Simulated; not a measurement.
HfS2: how the free axis answers a strain

HfS2, P-3m1, a = 3.606 Å, c = 5.770 Å. The program: PBE+D3(BJ), PAW, 420 eV, Γ-centred 9×9×6 mesh on 3 atoms, Gaussian smearing 0.02 eV; no spin polarisation. Series: uniaxial strain along a, with b, c and atoms relaxed; x is the strain in per cent. y is the change of c in per cent of 5.770 Å.

| x (%) | y (%) |
| --- | --- |
| -4.5 | 0.56 |
| -3.0 | 0.38 |
| -1.5 | ? |
| 0.0 | 0.00 |
| 1.5 | -0.28 |
| 3.0 | -0.51 |

Fit y = c1 x + c2 x² to the other rows, say what c1 measures, and predict the missing y.

Least squares on the rows shown. y = −0.1532 x − 0.006757 x². So −c1 = 0.153 is Poisson's ratio for this pair of axes. Along b the same runs (not shown) give -0.13: b grows with the strained axis. At x = -1.5 the fit asked for gives 0.21 %. The run gave 0.18 %, so the fit is 0.03 % too high, within twice the rms miss on the fitted rows (0.02 %).

Spin–orbit coupling is left out, which can shift energies with elements as heavy as these.

Run times: 12 of the runs behind this (inputs of 3 atoms) needed 2.2 s to 3.3 min of wall time each (median 67 s), on one thread of AMD EPYC 9R45 (Zen 5), where recorded. Some hosts were shared, so the times are rough. The program was a development build.
